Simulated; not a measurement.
# TiNi (Pm-3m): elastic constants with LDA

Aim: the elastic constants of TiNi with LDA.

All numbers are computed with an electronic-structure code; they aren't measurements. Logs are shortened: lines on timing, memory, paths and dates and some standing lists are left out, and cuts for length are marked.

### 1 The crystal as given

The structure is cubic, space group Pm-3m (No. 221). Conventional cell: a = 2.988 Å, b = 2.988 Å, c = 2.988 Å, α = 90.00°, β = 90.00°, γ = 90.00°. Ni (site symmetry m-3m) has 8 Ti at 2.59 Å as nearest neighbours. Ti (site symmetry m-3m) has 8 Ni at 2.59 Å as nearest neighbours.

The cell comes from a database or a generator and needn't be the stable form of this composition.

### 2 Elastic constants, LDA, collinear spin, ferromagnetic start

Input file input.yaml:

```yaml
crystal:
  lattice:
    - [2.98806613, 0.0, 0.0]
    - [0.0, 2.98806613, 0.0]
    - [0.0, 0.0, 2.98806613]
  atoms:
    - { symbol: Ni, position: [0.0, 0.0, 0.0], spin: 1.0 }
    - { symbol: Ti, position: [0.5, 0.5, 0.5], spin: 1.0 }
kpoints:
  mp_grid: { grid: [7, 7, 7] }
scf:
  occupations: { method: fermi_dirac, width: 0.05 }
hamiltonian:
  xc: lda
  pseudopotentials: { kind: all_electron, lapw: { basis_error: 0.001 } }
magnetization:
  spin_polarized: true
output:
  forces: true
  stress: true
elastic:
  mode: relaxed_ion
  stencil: two_point
```

Potentials or basis: all-electron LAPW, scalar-relativistic.

Command:

```bash
> dft run input.yaml --threads 2 --pin off --max-ram 6144MiB --backend cpu --events-out ev --progress --plain --runs-dir out
```

The program printed:

```text
Warning: RAYON_NUM_THREADS=2 ignored (pool sized by the plan → 2); use --threads N
LAPW: plane waves up to 8.821 Å⁻¹, error target 1.0e-3 eV per atom; small_component_spin mean_spin; Ti in spheres of 1.241 Å, 18 of its electrons in bands, Dirac shells []; Ni in spheres of 1.269 Å, 18 of its electrons in bands, Dirac shells [] (how accurate: hamiltonian.pseudopotentials.lapw.basis_error, Limitations)
Engine: dft, aarch64-unknown-linux-gnu
Pseudopotentials: kind: all_electron
Pseudopotential: Ni, LAPW, valence charge 18, lapw/all_electron/scalar/gaussian/Ni, Koelling and Harmon's equation, gaussian nucleus
Pseudopotential: Ti, LAPW, valence charge 18, lapw/all_electron/scalar/gaussian/Ti, Koelling and Harmon's equation, gaussian nucleus
Functional definition: SPW92
  exchange = slater_x
  correlation = pw_c
Crystal: 2 atoms, lattice volume = 26.679 Å³
Basis set: ecut = 296.47578214767566 eV, 305 PW (Γ), exchange–correlation at level 2
Bands: 23, of which v1, the nominal top of the filled ones, is band 18 counted from 1 (17 counted from 0)
Symmetry: 48 space group operations
Space group: Pm-3m (ITA 221), of the structure as read, at distance tolerance 3.0e-5 Å
Magnetic group: BNS 221.92 (UNI 1594), of the structure as read, at distance tolerance 3.0e-5 Å
k-points: 20 of 343
Non-local potential: Ni, projectors of the file, none
Non-local potential: Ti, projectors of the file, none
Initial density: superposition of atomic densities (chi_scale 0.1, normalization cell)
Starting moments: Σ|m| = 2 μB on 2 of 2 sites
Initial wavefunctions: plane waves of lowest kinetic energy (no species holds an atomic orbital)
Functional: x = slater, c = lda
SCF 1 converged in 12 iterations: F = -64501.435341 eV  dr2 = 2.09e-11
Bands: 22, of which v1, the nominal top of the filled ones, is band 18 counted from 1 (17 counted from 0)
Initial density: read from a saved state, or passed on in memory by an earlier SCF of this step, an earlier step, the calling program or the single point that the run made first
Stability of the state it starts from, as read at its close in the collinear treatment: not read negative (Ritz values of 1 − χ₀K, real part plus size of imaginary part, from 0.61 to 0.69, by its mixing steps under the symmetry group of the SCF that read it); its run was given moments
iter 1 solved again at ethr=1.17e-8 eV; its pass at ethr=1.00e-1 eV (dr2=4.22e-6 eV) is discarded
SCF iter   1: F=—  HF=-64501.435341 eV  |F-HF|=—  |Δ(HF+E_count)|=         —  Δρ=1.23e-7 (↑1.23e-7 ↓1.23e-7)  dr2=2.72e-11  dr2_m=0.00e0  M=0.000 μB ∫|m|=0.000 μB  β_m=0.30  ethr=1.17e-8  ⟨swp⟩=5.5  Hψ=3988  notcnv=0
preconditioner: auto → none  [metal: Δε(μ)=0.131 eV  Ē_g=4.057 eV  σ=0.050 eV  W_gap=0.49  n_scr=6 (ndim 8)  ℏωp=26.9 eV  f_vac=0.000  D(μ)=2.32/eV (n_scr^D=26)]
SCF iter   2: F=—  HF=-64501.435341 eV  |F-HF|=—  |Δ(HF+E_count)|=   1.28e-8  Δρ=2.29e-7 (↑2.29e-7 ↓2.29e-7)  dr2=9.78e-11  dr2_m=0.00e0  M=0.000 μB ∫|m|=0.000 μB  β_m=0.30  ethr=8.43e-12 (applied; sched 1.00e-12)  ⟨swp⟩=4.0  Hψ=1731  notcnv=0
SCF iter   3: F=—  HF=-64501.435341 eV  |F-HF|=—  |Δ(HF+E_count)|=  5.82e-11  Δρ=1.19e-7 (↑1.19e-7 ↓1.19e-7)  dr2=2.52e-11  dr2_m=0.00e0  M=0.000 μB ∫|m|=0.000 μB  β_m=0.20  ethr=6.27e-12 (applied; sched 1.00e-12)  ⟨swp⟩=2.0  Hψ=1337  notcnv=0
SCF iter   4: F=—  HF=-64501.435341 eV  |F-HF|=—  |Δ(HF+E_count)|=  9.46e-11  Δρ=2.82e-8 (↑2.82e-8 ↓2.82e-8)  dr2=1.29e-12  dr2_m=0.00e0  M=0.000 μB ∫|m|=0.000 μB  β_m=0.37  ethr=6.27e-12 (applied; sched 1.00e-12)  ⟨swp⟩=2.0  Hψ=1337  notcnv=0
SCF iter   5: F=—  HF=-64501.435341 eV  |F-HF|=—  |Δ(HF+E_count)|=  2.18e-11  Δρ=6.77e-9 (↑6.77e-9 ↓6.77e-9)  dr2=2.84e-14  dr2_m=0.00e0  M=0.000 μB ∫|m|=0.000 μB  β_m=0.68  ethr=6.27e-12 (applied; sched 1.00e-12)  ⟨swp⟩=2.0  Hψ=1337  notcnv=0
SCF iter   6: F=—  HF=-64501.435341 eV  |F-HF|=—  |Δ(HF+E_count)|=  5.09e-11  Δρ=4.12e-9 (↑4.12e-9 ↓4.12e-9)  dr2=1.42e-14  dr2_m=0.00e0  M=0.000 μB ∫|m|=0.000 μB  β_m=0.84  ethr=6.27e-12 (applied; sched 1.00e-12)  ⟨swp⟩=2.0  Hψ=1337  notcnv=0
SCF iter   7: F=—  HF=-64501.435341 eV  |F-HF|=—  |Δ(HF+E_count)|=  7.28e-12  Δρ=2.48e-9 (↑2.48e-9 ↓2.48e-9)  dr2=4.44e-15  dr2_m=0.00e0  M=0.000 μB ∫|m|=0.000 μB  β_m=0.79  ethr=6.27e-12 (applied; sched 1.00e-12)  ⟨swp⟩=2.0  Hψ=1337  notcnv=0
SCF iter   8: F=—  HF=-64501.435341 eV  |F-HF|=—  |Δ(HF+E_count)|=  1.46e-11  Δρ=1.40e-9 (↑1.40e-9 ↓1.40e-9)  dr2=1.02e-15  dr2_m=0.00e0  M=0.000 μB ∫|m|=0.000 μB  β_m=0.90  ethr=6.27e-12 (applied; sched 1.00e-12)  ⟨swp⟩=2.0  Hψ=1337  notcnv=0
SCF iter   9: F=-64501.435341 eV  HF=-64501.435341 eV  |F-HF|=0.00e0  |Δ(HF+E_count)|=  6.55e-11  Δρ=5.99e-10 (↑5.99e-10 ↓5.99e-10)  dr2=2.01e-16  dr2_m=0.00e0  M=0.000 μB ∫|m|=0.000 μB  ethr=6.27e-12 (applied; sched 1.00e-12)  ⟨swp⟩=2.0  Hψ=1337  notcnv=0
SCF 2 converged in 9 iterations: F = -64501.435341 eV  dr2 = 2.01e-16
Crystal: 2 atoms, lattice volume = 26.626 Å³
Basis set: ecut = 296.8717431990243 eV, 305 PW (Γ), exchange–correlation at level 2
Symmetry: 16 space group operations
k-points: 40 of 343
Initial density: handed on by an earlier stage of this run
Initial wavefunctions: plane waves of lowest kinetic energy (no species holds an atomic orbital; no wavefunctions were taken with the density)
iter 1 solved again at ethr=1.04e-7 eV; its pass at ethr=1.00e-1 eV (dr2=3.74e-5 eV) is discarded
SCF iter   1: F=—  HF=-64501.438261 eV  |F-HF|=—  |Δ(HF+E_count)|=         —  Δρ=1.50e-4 (↑1.50e-4 ↓1.50e-4)  dr2=3.68e-5  dr2_m=0.00e0  M=0.000 μB ∫|m|=0.000 μB  β_m=0.30  ethr=1.04e-7  ⟨swp⟩=4.7  Hψ=7502  notcnv=0
preconditioner: auto → none  [metal: Δε(μ)=0.120 eV  Ē_g=4.064 eV  σ=0.050 eV  W_gap=0.45  n_scr=6 (ndim 8)  ℏωp=26.9 eV  f_vac=0.000  D(μ)=2.31/eV (n_scr^D=26)]
[... 39 lines left out ...]
SCF 5 converged in 8 iterations: F = -64501.435328 eV  dr2 = 2.74e-14
iter 1 solved again at ethr=1.63e-8 eV; its pass at ethr=1.00e-1 eV (dr2=5.86e-6 eV) is discarded
SCF iter   1: F=—  HF=-64501.435329 eV  |F-HF|=—  |Δ(HF+E_count)|=         —  Δρ=4.55e-5 (↑4.55e-5 ↓4.55e-5)  dr2=1.72e-6  dr2_m=0.00e0  M=0.000 μB ∫|m|=0.000 μB  β_m=0.30  ethr=1.63e-8  ⟨swp⟩=5.3  Hψ=12761  notcnv=0
SCF iter   2: F=—  HF=-64501.435329 eV  |F-HF|=—  |Δ(HF+E_count)|=   7.18e-7  Δρ=2.98e-5 (↑2.98e-5 ↓2.98e-5)  dr2=7.14e-7  dr2_m=0.00e0  M=0.000 μB ∫|m|=0.000 μB  β_m=0.58  ethr=4.78e-9  ⟨swp⟩=2.0  Hψ=4280  notcnv=0
iter 3 solved again at ethr=1.45e-10 eV; its pass at ethr=1.98e-9 eV (dr2=5.24e-8 eV) is discarded
SCF iter   3: F=—  HF=-64501.435328 eV  |F-HF|=—  |Δ(HF+E_count)|=   4.78e-7  Δρ=5.47e-6 (↑5.47e-6 ↓5.47e-6)  dr2=5.24e-8  dr2_m=0.00e0  M=0.000 μB ∫|m|=0.000 μB  β_m=0.50  ethr=1.45e-10  ⟨swp⟩=2.0  Hψ=7216  notcnv=0
SCF iter   4: F=—  HF=-64501.435328 eV  |F-HF|=—  |Δ(HF+E_count)|=   1.12e-8  Δρ=6.56e-6 (↑6.56e-6 ↓6.56e-6)  dr2=7.55e-8  dr2_m=0.00e0  M=0.000 μB ∫|m|=0.000 μB  β_m=0.35  ethr=1.45e-10  ⟨swp⟩=2.0  Hψ=4282  notcnv=0
SCF iter   5: F=—  HF=-64501.435328 eV  |F-HF|=—  |Δ(HF+E_count)|=   2.44e-8  Δρ=1.59e-6 (↑1.59e-6 ↓1.59e-6)  dr2=3.96e-9  dr2_m=0.00e0  M=0.000 μB ∫|m|=0.000 μB  β_m=0.37  ethr=1.45e-10  ⟨swp⟩=2.0  Hψ=4280  notcnv=0
SCF iter   6: F=—  HF=-64501.435328 eV  |F-HF|=—  |Δ(HF+E_count)|=   1.14e-9  Δρ=3.77e-7 (↑3.77e-7 ↓3.77e-7)  dr2=1.29e-10  dr2_m=0.00e0  M=0.000 μB ∫|m|=0.000 μB  β_m=0.51  ethr=1.10e-11  ⟨swp⟩=2.0  Hψ=4280  notcnv=0
SCF iter   7: F=—  HF=-64501.435328 eV  |F-HF|=—  |Δ(HF+E_count)|=  3.64e-11  Δρ=6.91e-8 (↑6.91e-8 ↓6.91e-8)  dr2=2.17e-12  dr2_m=0.00e0  M=0.000 μB ∫|m|=0.000 μB  β_m=0.61  ethr=6.27e-12 (applied; sched 1.00e-12)  ⟨swp⟩=2.0  Hψ=4280  notcnv=0
SCF iter   8: F=-64501.435328 eV  HF=-64501.435328 eV  |F-HF|=2.91e-11  |Δ(HF+E_count)|=  4.37e-11  Δρ=8.08e-9 (↑8.08e-9 ↓8.08e-9)  dr2=2.70e-14  dr2_m=0.00e0  M=0.000 μB ∫|m|=0.000 μB  ethr=6.27e-12 (applied; sched 1.00e-12)  ⟨swp⟩=2.0  Hψ=4280  notcnv=0
SCF 6 converged in 8 iterations: F = -64501.435328 eV  dr2 = 2.70e-14
SCF converged after 9 iterations
Magnetization: 0.0000 μB (18.0000 up, 18.0000 down)
Absolute magnetization: 0.0000 μB (∫|ρ↑−ρ↓|)
Spin contamination: 0.0000 ħ² per cell (⟨S²⟩ above its minimum at these occupations)
Per-site moments (μB) at R_I (Å): [(0.0, 1.269187107065391), (0.0, 1.2409217969958901)]
Free energy (F): -64501.435341 eV
Harris-Foulkes:  -64501.435341 eV  (|F-HF|=0.00e0)
Internal energy: -64501.416084 eV  (E = F + TS)
E sigma→0 (E₀):  -64501.425713 eV
Entropy (-TS):   -0.019257 eV (-9.629 meV/atom)
Fermi energy:    16.451402 eV
--- Per-component energies (eV) ---
  E_band       = -2971.698934
  E_kinetic    = 65352.153703
  E_xc         = -2760.859346
  E_electrostatic = -127092.710442  (all electrons and nuclei)
  E_smearing   = -0.019257  (= −TS)
  E_closure    = 0.000000  (closes the sum)
  E_atoms      = -64484.907695  (free atoms, spherical and without spin; not in F)
  Σ components = -64501.435341   (vs F -64501.435341, Δ=0.00e0)
  Basis errors (estimates in eV, not in F): energy 2.1e-4 per atom: plane waves 1.9e-4 (1.1e-4 summed), levels above the bands 2.3e-30, relativity 5.6e-9, radial functions 1.5e-5, core shells 1.6e-7; eigenvalues (radial functions only) 8.1e-7; not estimated: angular momenta, meshes, grids; target (lapw.basis_error) 1.0e-3; muffin-tin radii Ti 1.241 Å, Ni 1.269 Å
--- Forces (eV/Å), atoms counted from 1 ---
  atom   1  Ni    -0.00000000     0.00000000     0.00000000
  atom   2  Ti    -0.00000000     0.00000000    -0.00000000
  max |Σ_I F_I| component: 6.02e-30 eV/Å
--- Stress (GPa, compression-positive) ---
       -8.938283       0.000000       0.000000
        0.000000      -8.938283       0.000000
        0.000000       0.000000      -8.938283
  P = ⅓ Tr σ = -8.9383 GPa (-89.383 kbar)
--- Band table (eV; the first three rows and the last of 40) ---
  k-point 0 ↑: bands = ["-421.7865", "-421.7865", "-421.7865", "-86.2831", "-47.0998", "-47.0998", "-47.0998", "-40.1149", "-16.5281", "-16.5281", "-16.5281", "8.6317", "12.5182", "12.5182", "14.4223", "14.4223", "14.4223", "16.8748", "16.8748", "19.0346", "19.0346", "19.0346"]
  k-point 1 ↑: bands = ["-421.7865", "-421.7865", "-421.7865", "-86.2829", "-47.1028", "-47.0996", "-47.0996", "-40.1083", "-16.5870", "-16.5238", "-16.5238", "9.0284", "12.6764", "12.6773", "14.3970", "14.3970", "14.4771", "16.7074", "16.9290", "18.5510", "18.5510", "18.9684"]
  k-point 2 ↑: bands = ["-421.7865", "-421.7865", "-421.7865", "-86.2826", "-47.1095", "-47.0991", "-47.0991", "-40.0935", "-16.7176", "-16.5140", "-16.5140", "10.1339", "12.9770", "13.1025", "14.3499", "14.3499", "14.6064", "16.2595", "16.7944", "17.6952", "17.6952", "18.8129"]
  k-point 19 ↓: bands = ["-421.7865", "-421.7865", "-421.7865", "-86.2807", "-47.1111", "-47.1111", "-47.1111", "-40.0253", "-16.7469", "-16.7463", "-16.7463", "13.4434", "13.5925", "13.5925", "14.1371", "14.2046", "14.2046", "15.3964", "15.3964", "19.2763", "19.2763", "22.4588"]
--- Elastic constants: 2 strain directions × 2 members + reference (group order 48) ---
  dense FFT box of the reference and of every strained cell: 18×18×18
  strains applied: 11, 23; error gains: componentwise 1.00 (the most a stress slope's error grows in a printed constant), spectral 1.73 (1 for all six strains in a standard setting)
  C = ∂σ_k/∂η_j (tension-positive GPa; Voigt order 11 22 33 23 13 12):
       215.801    120.792    120.792     -0.000     -0.000     -0.000
       120.792    215.801    120.792     -0.000     -0.000     -0.000
       120.792    120.792    215.801     -0.000     -0.000     -0.000
         0.000      0.000     -0.000     43.479      0.000     -0.000
         0.000      0.000     -0.000      0.000     43.479      0.000
        -0.000      0.000      0.000      0.000      0.000     43.479
  reference stress σ⁰ (GPa):      8.938      8.938      8.938      0.000      0.000      0.000
  no Pulay correction (none for the plane-wave cutoff is built on LAPW): the batch's stresses and constants are at fixed plane waves
  C* (energy form; C + prestress term) asymmetry max|C*_kj − C*_jk| = 2.842e-14 GPa — a small one proves nothing (zero by symmetry where the batch's group is 432, −43m or m−3m); a large one is finite-difference/SCF noise where every solve meets its electron count
  moduli (Voigt/Reuss/Hill, GPa): K = 152.46/152.46/152.46   G = 45.09/45.00/45.05   E = 123.02   ν = 0.366
  mechanically stable: yes (min eigenvalue of sym C = 43.48 GPa)
  where every solve meets its electron count the energy-path curvature estimates C_jj along a normal strain and C_jj − ¼(σ⁰_aa + σ⁰_bb) along a shear (ab), closely only under elastic.basis: deformed
  strain η (Voigt 11):  stress-route row diagonal C_11 = 215.80 GPa, energy-path curvature d²(F+E_count)/dδ²/Ω₀ = 215.81 GPa
         δ    σ_11 (GPa)             F (eV)   n_scf  n_hpsi   n_pw
    -2.000e-3       8.5049      -64501.4382459       9   31392    316   relax 0 steps, max|allowed force component| 6.21e-30 eV/Å
     2.000e-3       9.3681      -64501.4322928       9   31352    316   relax 0 steps, max|allowed force component| 6.90e-31 eV/Å
  strain η (Voigt 23):  stress-route row diagonal C_44 = 43.48 GPa, energy-path curvature d²(F+E_count)/dδ²/Ω₀ = 39.02 GPa
         δ    σ_23 (GPa)             F (eV)   n_scf  n_hpsi   n_pw
    -2.000e-3      -0.0870      -64501.4353282       8   46569    316   relax 0 steps, max|allowed force component| 7.89e-31 eV/Å
     2.000e-3       0.0870      -64501.4353282       8   46581    316   relax 0 steps, max|allowed force component| 3.94e-31 eV/Å
```

It took 45 s on 2 threads of Arm Neoverse V1, shared host; peak memory 0.54 GiB.

Results:

| Property | Result |
| --- | --- |
| Free energy | -64501.4353 eV |
| Pressure | -8.9 GPa |
| Band gap on the k mesh | none (metal or under the smearing width) |
| Net moment | 0.00 μB per cell |
| Absolute moment | 0.00 μB per cell |
| Elastic constants C11, C12, C44 | 216, 121, 43 GPa |
| Voigt bulk modulus | 152 GPa |

Elastic tensor in Voigt notation (GPa, in the Cartesian axes of the cell as first typed):
```
216 121 121   0   0   0
121 216 121   0   0   0
121 121 216   0   0   0
  0   0   0  43   0   0
  0   0   0   0  43   0
  0   0   0   0   0  43
```

Caveat: the k mesh is thin for a metal, which can move the energy by tens of meV per atom; a metal's response needs a denser mesh; the cell is more than 3 GPa from zero pressure, which shifts response properties; the program listed the state as in doubt; elastic constants of metals need much finer meshes, so these are rough.
